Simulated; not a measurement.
# NbPO5, one structure, two calculations

Cell: a structure deposited in the COD (listed for 600 K), ions relaxed with PBE at fixed cell.

```cif
data_NbPO5
_symmetry_space_group_name_H-M 'P4/nmm:1'
_symmetry_Int_Tables_number 129
_cell_length_a 6.4035
_cell_length_b 6.4035
_cell_length_c 4.1281
_cell_angle_alpha 90.000
_cell_angle_beta 90.000
_cell_angle_gamma 90.000
loop_
_atom_site_label
_atom_site_type_symbol
_atom_site_symmetry_multiplicity
_atom_site_Wyckoff_symbol
_atom_site_fract_x
_atom_site_fract_y
_atom_site_fract_z
Nb Nb 2 c 0.5000 0.0000 0.7879
P P 2 b 0.5000 0.5000 0.5000
O5 O 2 c 0.5000 0.0000 0.2156
O7 O 8 i 0.0000 0.1941 0.2818
```

One atom of each set is listed.

First run. The numbers come from a DFT calculation (PBE, plane waves and PAW, scalar-relativistic, 420 eV cutoff, Γ-centred 4×4×6 k-points, Fermi–Dirac smearing 0.02 eV).

| site | V_zz (10²¹ V/m²) | η |
| --- | --- | --- |
| Nb | 1.34 | 0.00 |
| P | 0.95 | 0.00 |
| O5 | -0.33 | 0.00 |
| O7 | 9.90 | 0.00 |

Second run. The same atoms and settings, except that the functional is r2SCAN and the cutoff is 500 eV.

(1) Given the first result, estimate the second.

## Answers

(1) 

| site | V_zz | η | change of V_zz |
| --- | --- | --- | --- |
| Nb | 2.13 | 0.00 | +0.79 |
| P | 0.92 | 0.00 | -0.03 |
| O5 | -0.21 | 0.00 | +0.12 |
| O7 | 10.08 | 0.00 | +0.18 |

The largest change of V_zz is on Nb, from 1.34 to 2.13. In per cent, |V_zz| changes by +58 on Nb, -4 on P, +2 on O (all sites that start above 0.5).

Without spin–orbit coupling (the program notes it for Nb) the gradients can shift by some per cent, and by up to a factor of two, as the program warns.
For the first run: At this cell the principal stresses reach 6 GPa in size with PBE, which can matter for small gradients.
For the second run: The largest force is 0.5 eV/Å, so the atoms aren't at the calculated equilibrium and relaxing them would move these values.

Time and hardware: of two timed runs behind this (inputs of 14 atoms), the shorter needed 53 s of wall time and the longer 95 s, on one thread of Intel Xeon Platinum 8488C (Sapphire Rapids). Launch command: `dft run input.yaml --threads 1 --pin off --max-ram 2560MiB --backend cpu --events-out ev --progress --plain --runs-dir out`. The hosts were shared, and the program was a development build.
